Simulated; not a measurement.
# BeBr$_{2}$, a database entry at a rescaled volume

```yaml
crystal:
  lattice:
    - [0.00000, 0.00000, 5.62045]
    - [5.64681, 0.00000, 0.00000]
    - [2.82341, 5.27519, -2.81022]
  atoms:
    - { symbol: Br, position: [0.11501, 0.09919, 0.23002] }
    - { symbol: Br, position: [0.88499, 0.90081, 0.76998] }
    - { symbol: Br, position: [0.38499, 0.32921, 0.76998] }
    - { symbol: Br, position: [0.61501, 0.67079, 0.23002] }
    - { symbol: Be, position: [0.25000, 0.00000, 0.00000] }
    - { symbol: Be, position: [0.75000, 0.00000, 0.00000] }
```

Method: r2SCAN, no spin polarisation; PAW, plane waves to 500 eV, 5×5×5 Γ-centred mesh, fermi-dirac occupations (width 0.1 eV), atoms fixed.

Task: How is the charge shared?

Result: Bader charges in e: Be +1.69, Br -0.84. In the mean Be gives up most and Br takes most.

Task: Where is the largest force?

Result: The largest is on Br2 (and as large on other atoms): 0.31 eV/Å, components (0.22, 0.22, 0.00). It makes 39° with the line to a nearest neighbour, Be5 at 2.22 Å, pointing towards it.

Task: Metal or insulator? Give the gap.

Result: The gap is 5.89 eV, indirect (the least direct gap found is 6.09 eV).

Task: What does the stress say?

Result: The pressure is -0.9 GPa (compression positive), so with the atoms held at these fractions the cell would first shrink.

Task: Is it stable against the elements?

Result: -1.16 eV an atom against the elements' usual phases (free molecules for gases, crystals otherwise, with no correction for O₂ or N₂), so it is bound against them; other compounds may still compete. Relaxing would lower it.

Origin: a database entry at a rescaled volume.

Run time: the run behind this (6 atoms in its input) took 1.8 min of wall time on one thread (processor not recorded). The program was a development build.
